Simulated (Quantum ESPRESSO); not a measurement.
TlBr:

```
Tl Br
1.0
     3.98000    0.00000    0.00000
     0.00000    3.98000    0.00000
     0.00000    0.00000    3.98000
Tl Br
1 1
Direct
  0.00000 0.00000 0.00000
  0.50000 0.50000 0.50000
```

| Item | Value |
| --- | --- |
| Program | Quantum ESPRESSO 7.5 |
| Task | relaxation of cell and atoms |
| Functional | PBEsol |
| Potentials or basis | PseudoDojo 0.4.1 SR PBE standard |
| Cutoff | 844 eV |
| Density cutoff | 3374 eV |
| k mesh | 7 × 7 × 7 |
| Occupations | fermi-dirac, width 0.05 eV |
| Spin | no spin polarisation |

At the start: pressure -1.2 GPa; volume 31.52 Å³/atom.

Task: Where does the relaxation end?

Result: Over 4 steps the energy falls by 6.0 meV/atom and the volume is 29.99 Å³/atom (-4.9 %); space group Pm-3m (No. 221, to 0.05 Å).

The path:
```tsv
step	energy change (eV)	largest force (eV/Å)	pressure (GPa)	volume (Å³)
1	0.0000	0.0000	-1.19	63.04
2	-0.0022	0.0000	-1.09	62.73
3	-0.0119	0.0000	0.12	59.70
4	-0.0120	0.0000	-0.01	59.98
```

Final structure:
```
Tl Br
1.0
     3.91452    0.00000    0.00000
     0.00000    3.91452    0.00000
     0.00000    0.00000    3.91452
Tl Br
1 1
Cartesian
  0.0000 0.0000 0.0000
  1.9573 1.9573 1.9573
```

Caveat: the potentials were made for another functional, which shifts forces and pressure.

The PBEsol cell relaxation behind this (2 atoms in its input) took 38 s on one thread of AMD EPYC 7B13 (Zen 3). The host was shared with other jobs, which can slow a run.
